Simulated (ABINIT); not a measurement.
# MnIr (P4/mmm) in ABINIT: further runs

Runs on MnIr. Level: LDA. Tasks: relaxation of cell and atoms, single point.

Everything below comes from runs of ABINIT 10.8.3 (patched build). Logs are shortened: lines on timing, memory, paths and dates and some standing lists are left out, and cuts for length are marked. The log counts tension as positive stress, the text compression.

## (1) The crystal as given

It takes space group P4/mmm (No. 123, tetragonal). The conventional cell has a = 2.726 Å, b = 2.726 Å, c = 3.643 Å, α = 90.00°, β = 90.00°, γ = 90.00°. Ir (site symmetry 4/mmm) has 8 Mn at 2.65 Å and 4 Ir at 2.73 Å as nearest neighbours. Mn (site symmetry 4/mmm) has 8 Ir at 2.65 Å and 4 Mn at 2.73 Å as nearest neighbours.

## (2) Relaxation of cell and atoms, LDA, collinear spin, ferromagnetic start

Input file run.abi:

```
pp_dirpath "./"
pseudos "Ir.upf, Mn.upf"

acell 3*1.0
rprim
     5.1511980965     0.0000000000     0.0000000000
     0.0000000000     5.1511980965     0.0000000000
     0.0000000000     0.0000000000     6.8842722720
ntypat 2
znucl 77 25
natom 2
typat 1 2
chkprim 0
chksymtnons 0
tolsym 1.0e-6
xred
            0.0            0.0            0.0
            1/2            1/2            1/2

ecut 48.0
ecutsm 0.5

kptopt 1
ngkpt 8 8 5
nshiftk 1
shiftk 0.0 0.0 0.0

ixc 7

nband 22
occopt 3
tsmear 0.05 eV

nsppol 2
spinat
     0.0000000000     0.0000000000     0.6000000000
     0.0000000000     0.0000000000     4.0000000000

nstep 80
tolvrs 1.0e-12

iomode 3
prteig 0
prtebands 0
prtwf 0
prtden 0

ionmov 2
optcell 2
ntime 50
tolmxf 2.0e-5
dilatmx 1.08
```

Potentials or basis: PseudoDojo NC SR LDA v0.4.1 standard.

Run with:

```
$ mpirun --bind-to none -np 4 abinit run.abi > log 2>&1
```

run.abo:

```text
.Version 10.8.3 of ABINIT
 Symmetries : space group P4/m m m (#123); Bravais tP (primitive tetrag.)
================================================================================
 Values of the parameters that define the memory need of the present run
     intxc =       0    ionmov =       2      iscf =       7    lmnmax =       8
     lnmax =       8     mgfft =      48  mpssoang =       4    mqgrid =    3001
     natom =       2  nloc_mem =       1    nspden =       2   nspinor =       1
    nsppol =       2      nsym =      16    n1xccc =    2501    ntypat =       2
    occopt =       3   xclevel =       1
       mpw =        3695          nfft =       62208          nkpt =          45
================================================================================
================================================================================

--------------------------------------------------------------------------------
------------- Echo of variables that govern the present computation ------------
--------------------------------------------------------------------------------
 -outvars: echo values of preprocessed input variables --------
            acell      1.0000000000E+00  1.0000000000E+00  1.0000000000E+00 Bohr
              amu      1.92220000E+02  5.49380500E+01
          chkprim           0
      chksymtnons           0
          dilatmx      1.08000000E+00
             ecut      4.80000000E+01 Hartree
           ecutsm      5.00000000E-01 Hartree
           ionmov           2
              ixc           7
         kptrlatt        8    0    0      0    8    0      0    0    5
          kptrlen      3.44213614E+01
            natom           2
            nband          22
            ngfft          36      36      48
             nkpt          45
           nspden           2
           nsppol           2
            nstep          80
             nsym          16
            ntime          50
           ntypat           2
           occopt           3
          optcell           2
           prtden           0
        prtebands           0
           prteig           0
            prtwf           0
            rprim      5.1511980965E+00  0.0000000000E+00  0.0000000000E+00
                       0.0000000000E+00  5.1511980965E+00  0.0000000000E+00
                       0.0000000000E+00  0.0000000000E+00  6.8842722720E+00
          spgroup         123
           spinat      0.0000000000E+00  0.0000000000E+00  6.0000000000E-01
                       0.0000000000E+00  0.0000000000E+00  4.0000000000E+00
           tolmxf      2.00000000E-05
           tolsym      1.00000000E-06
           tolvrs      1.00000000E-12
           tsmear      1.83746611E-03 Hartree
            typat      1  2
[... 875 lines left out ...]
       0.000000000000      0.000000000000      0.000000000000
       0.500000000000      0.500000000000      0.500000000000
 rms dE/dt=  0.0000E+00; max dE/dt=  0.0000E+00; dE/dt below (all hartree)
    1       0.000000000000      0.000000000000      0.000000000000
    2       0.000000000000      0.000000000000      0.000000000000

 cartesian coordinates (angstrom) at end:
    1      0.00000000000000     0.00000000000000     0.00000000000000
    2      1.29892488649955     1.29892488649955     1.78462438503871

 cartesian forces (hartree/bohr) at end:
    1     -0.00000000000000    -0.00000000000000    -0.00000000000000
    2     -0.00000000000000    -0.00000000000000    -0.00000000000000
 frms,max,avg= 0.0000000E+00 0.0000000E+00   0.000E+00  0.000E+00  0.000E+00 h/b

 cartesian forces (eV/Angstrom) at end:
    1     -0.00000000000000    -0.00000000000000    -0.00000000000000
    2     -0.00000000000000    -0.00000000000000    -0.00000000000000
 frms,max,avg= 0.0000000E+00 0.0000000E+00   0.000E+00  0.000E+00  0.000E+00 e/A
 length scales=  4.909224587220  4.909224587220  6.744902650680 bohr
              =  2.597849772999  2.597849772999  3.569248770077 angstroms
 Fermi (or HOMO) energy (hartree) =   0.61190   Average Vxc (hartree)=  -0.56189
 Magnetization (Bohr magneton)=  3.49168457E-01
 Total spin up =  1.61745842E+01   Total spin down =  1.58254158E+01
 Eigenvalues (hartree) for nkpt=  45  k points, SPIN UP:
 kpt#   1, nband= 22, wtk=  0.00313, kpt=  0.0000  0.0000  0.0000 (reduced coord)
  -2.80148   -2.28592   -1.21486   -1.20147   -1.20147   -1.15023   -1.14455   -1.14455
   0.23400    0.35730    0.36112    0.51319    0.51319    0.54598    0.59618    0.61056
   0.66305    0.67968    0.67968    0.72408    1.09670    1.09670
      occupation numbers for kpt#   1
   1.00000    1.00000    1.00000    1.00000    1.00000    1.00000    1.00000    1.00000
   1.00000    1.00000    1.00000    1.00000    1.00000    1.00000    0.99981    0.67413
   0.00000    0.00000    0.00000    0.00000    0.00000    0.00000
 prteigrs : prtvol=0 or 1, do not print more k-points.

 Eigenvalues (hartree) for nkpt=  45  k points, SPIN DOWN:
 kpt#   1, nband= 22, wtk=  0.00313, kpt=  0.0000  0.0000  0.0000 (reduced coord)
  -2.80251   -2.27158   -1.21530   -1.20258   -1.20258   -1.13515   -1.13029   -1.13029
   0.23500    0.35959    0.36107    0.51690    0.51690    0.55356    0.60332    0.62281
   0.67219    0.68730    0.68730    0.72587    1.09863    1.09863
      occupation numbers for kpt#   1
   1.00000    1.00000    1.00000    1.00000    1.00000    1.00000    1.00000    1.00000
   1.00000    1.00000    1.00000    1.00000    1.00000    1.00000    0.99070    0.00263
   0.00000    0.00000    0.00000    0.00000    0.00000    0.00000
 prteigrs : prtvol=0 or 1, do not print more k-points.

--- !EnergyTerms
iteration_state     : {dtset: 1, itime: 7, icycle: 1, }
comment             : Components of total free energy in Hartree
kinetic             :  8.00462841189019E+01
hartree             :  3.70807115467219E+01
xc                  : -3.94372252414809E+01
Ewald energy        : -1.71029248567160E+02
psp_core            :  8.64176063327540E+00
local_psp           : -1.37651770056078E+02
non_local_psp       : -1.42885982471931E+00
internal            : -2.23778347390538E+02
'-kT*entropy'       : -6.25063404229412E-04
total_energy        : -2.23778972453943E+02
total_energy_eV     : -6.08933605317298E+03
band_energy         : -1.65506800235716E+01
...

 Cartesian components of stress tensor (hartree/bohr^3)
  sigma(1 1)=  7.17628326E-08  sigma(3 2)=  0.00000000E+00
  sigma(2 2)=  7.17628325E-08  sigma(3 1)=  0.00000000E+00
  sigma(3 3)=  3.71478587E-08  sigma(2 1)=  0.00000000E+00

-Cartesian components of stress tensor (GPa)         [Pressure= -1.7719E-03 GPa]
- sigma(1 1)=  2.11133543E-03  sigma(3 2)=  0.00000000E+00
- sigma(2 2)=  2.11133543E-03  sigma(3 1)=  0.00000000E+00
- sigma(3 3)=  1.09292774E-03  sigma(2 1)=  0.00000000E+00

== END DATASET(S) ==============================================================
================================================================================

 -outvars: echo values of variables after computation  --------
            acell      4.9092245872E+00  4.9092245872E+00  6.7449026507E+00 Bohr
           etotal     -2.2377897245E+02
            fcart     -0.0000000000E+00 -0.0000000000E+00 -0.0000000000E+00
                      -0.0000000000E+00 -0.0000000000E+00 -0.0000000000E+00
           strten      7.1762832607E-08  7.1762832503E-08  3.7147858699E-08
                       0.0000000000E+00  0.0000000000E+00  0.0000000000E+00
           xangst      0.0000000000E+00  0.0000000000E+00  0.0000000000E+00
                       1.2989248865E+00  1.2989248865E+00  1.7846243850E+00
             xred      0.0000000000E+00  0.0000000000E+00  0.0000000000E+00
                       5.0000000000E-01  5.0000000000E-01  5.0000000000E-01
 Calculation completed.
```

Run time: 13 min. Hardware: 4 MPI ranks of Arm Neoverse V2, shared host; peak memory 0.44 GiB.

What came out:

```
Free energy                            : -6089.3361 eV
Relaxed volume                         : 12.04 Å³/atom
Relaxed cell                           : a = 2.598 Å, b = 2.598 Å, c = 3.569 Å, α = 90.00°, β = 90.00°, γ = 90.00°
Space group after relaxing (to 0.05 Å) : P4/mmm (No. 123)
Energy gained by relaxing              : 155.2 meV/atom
Ionic steps                            : 7
Pressure after relaxing                : 0.0 GPa
Band gap on the k mesh                 : none (metal or under the smearing width)
Net moment                             : 0.35 μB per cell
Site moments                           : Ir -0.05; Mn +0.39 μB
```

The path:
| step | energy change (eV) | largest force (eV/Å) | pressure (GPa) | volume (Å³) |
| --- | --- | --- | --- | --- |
| 1 | 0.0000 | 0.0000 | -28.38 | 27.07 |
| 2 | -0.2811 | 0.0000 | -9.57 | 24.79 |
| 3 | -0.3044 | 0.0000 | 4.86 | 23.77 |
| 4 | -0.3094 | 0.0000 | 0.17 | 24.07 |
| 5 | -0.3101 | 0.0000 | -0.08 | 24.09 |
| 6 | -0.3104 | 0.0000 | -0.02 | 24.09 |
| 7 | -0.3104 | 0.0000 | 0.00 | 24.09 |

Final structure:
```xyz
2
Lattice="2.5978 0.0000 0.0000 0.0000 2.5978 0.0000 0.0000 0.0000 3.5692" Properties=species:S:1:pos:R:3 pbc="T T T"
Ir    0.0000    0.0000    0.0000
Mn    1.2989    1.2989    1.7846
```

Caveat: small starting moments can end in a higher magnetic state in this program; the volume moved by -11 % from the deposited cell, more than functionals usually miss; the moment fell far below its start of 4 μB, so a state of higher moment may lie lower in energy.

## (3) Single point, LDA, collinear spin, ferromagnetic start (cell relaxed)

Input file run.abi:

```
# Pseudopotentials
pp_dirpath "./"
pseudos "Ir.upf, Mn.upf"

# Structure
acell 2.59784977 2.59784977 3.56924877 Angstrom
rprim
     1.0000000000     0.0000000000     0.0000000000
     0.0000000000     1.0000000000     0.0000000000
     0.0000000000     0.0000000000     1.0000000000
ntypat 2
znucl 77 25
natom 2
typat 1 2
xcart
     0.0000000000     0.0000000000     0.0000000000
     2.4546122891     2.4546122891     3.3724513230
chkprim 0
chksymtnons 0
tolsym 1.0e-6

# Plane-wave basis
ecut 48.0

# k points
kptopt 1
ngkpt 8 8 5
nshiftk 1
shiftk 0.0 0.0 0.0

# Exchange and correlation
ixc 7

# Bands and occupations
nband 22
occopt 3
tsmear 0.05 eV

# Spin
nsppol 2
spinat
     0.0000000000     0.0000000000     0.6000000000
     0.0000000000     0.0000000000     4.0000000000

# SCF cycle
nstep 100
tolvrs 1.0e-10

# Output
iomode 3
prtwf 0
prtden 0
prteig 0
prtebands 0
```

Potentials or basis: PseudoDojo NC SR LDA v0.4.1 standard.

Run with:

```
$ mpirun --bind-to none -np 4 abinit run.abi > log 2>&1
```

run.abo:

```text
.Version 10.8.3 of ABINIT
 Symmetries : space group P4/m m m (#123); Bravais tP (primitive tetrag.)
================================================================================
 Values of the parameters that define the memory need of the present run
     intxc =       0    ionmov =       0      iscf =       7    lmnmax =       8
     lnmax =       8     mgfft =      45  mpssoang =       4    mqgrid =    3001
     natom =       2  nloc_mem =       1    nspden =       2   nspinor =       1
    nsppol =       2      nsym =      16    n1xccc =    2501    ntypat =       2
    occopt =       3   xclevel =       1
       mpw =        2597          nfft =       46080          nkpt =          45
================================================================================
================================================================================

--------------------------------------------------------------------------------
[... 229 lines left out ...]
  sigma(1 1)=  1.15808627E-06  sigma(3 2)=  0.00000000E+00
  sigma(2 2)=  1.15808627E-06  sigma(3 1)=  0.00000000E+00
  sigma(3 3)=  1.10416768E-06  sigma(2 1)=  0.00000000E+00

-Cartesian components of stress tensor (GPa)         [Pressure= -3.3543E-02 GPa]
- sigma(1 1)=  3.40720744E-02  sigma(3 2)=  0.00000000E+00
- sigma(2 2)=  3.40720744E-02  sigma(3 1)=  0.00000000E+00
- sigma(3 3)=  3.24857347E-02  sigma(2 1)=  0.00000000E+00

== END DATASET(S) ==============================================================
================================================================================

 -outvars: echo values of variables after computation  --------
            acell      4.9092245816E+00  4.9092245816E+00  6.7449026505E+00 Bohr
           etotal     -2.2377897381E+02
            fcart     -0.0000000000E+00 -0.0000000000E+00 -0.0000000000E+00
                      -0.0000000000E+00 -0.0000000000E+00 -0.0000000000E+00
           strten      1.1580862693E-06  1.1580862693E-06  1.1041676804E-06
                       0.0000000000E+00  0.0000000000E+00  0.0000000000E+00
           xangst      0.0000000000E+00  0.0000000000E+00  0.0000000000E+00
                       1.2989248850E+00  1.2989248850E+00  1.7846243850E+00
             xred      0.0000000000E+00  0.0000000000E+00  0.0000000000E+00
                       5.0000000000E-01  5.0000000000E-01  5.0000000000E-01
 Calculation completed.
```

Run time: 79 s. Hardware: 4 MPI ranks of Arm Neoverse V2, shared host; peak memory 0.36 GiB.

Results:

```yaml
Free_energy: -6089.3361 eV
Pressure: 0.0 GPa
Band_gap_on_the_k_mesh: none (metal or under the smearing width)
Net_moment: 0.35 μB per cell
Site_moments: Ir -0.05; Mn +0.39 μB
Valence_electrons_inside_the_program's_atomic_spheres: Ir 13.41; Mn 13.03
```

Levels at points of the mesh, in eV from the Fermi level:
Spin up:
| k point | band 12 | band 13 | band 14 | band 15 | band 16 | band 17 | band 18 | band 19 | band 20 | band 21 |
| --- | --- | --- | --- | --- | --- | --- | --- | --- | --- | --- |
| (0.00, 0.00, 0.00) | -2.69 | -2.69 | -1.79 | -0.43 | -0.04 | 1.39 | 1.84 | 1.84 | 3.05 | 13.15 |
| (0.50, 0.00, 0.00) | -3.92 | -2.41 | -2.31 | -2.20 | -0.78 | -0.66 | -0.24 | 2.58 | 4.20 | 12.30 |
| (0.50, 0.50, 0.00) | -6.02 | 1.07 | 1.32 | 1.57 | 1.87 | 1.87 | 2.42 | 2.42 | 2.55 | 10.74 |
Spin down:
| k point | band 14 | band 15 | band 16 | band 17 | band 18 | band 19 |
| --- | --- | --- | --- | --- | --- | --- |
| (0.00, 0.00, 0.00) | -1.59 | -0.23 | 0.30 | 1.64 | 2.05 | 2.05 |
| (0.50, 0.00, 0.00) | -2.15 | -1.99 | -0.70 | -0.35 | 0.10 | 2.88 |
| (0.50, 0.50, 0.00) | 1.61 | 1.78 | 2.11 | 2.11 | 2.46 | 2.46 |

Caveat: small starting moments can end in a higher magnetic state in this program; the moment fell far below its start of 4 μB, so a state of higher moment may lie lower in energy. Spin-orbit coupling is left out, which matters for the levels of Ir.
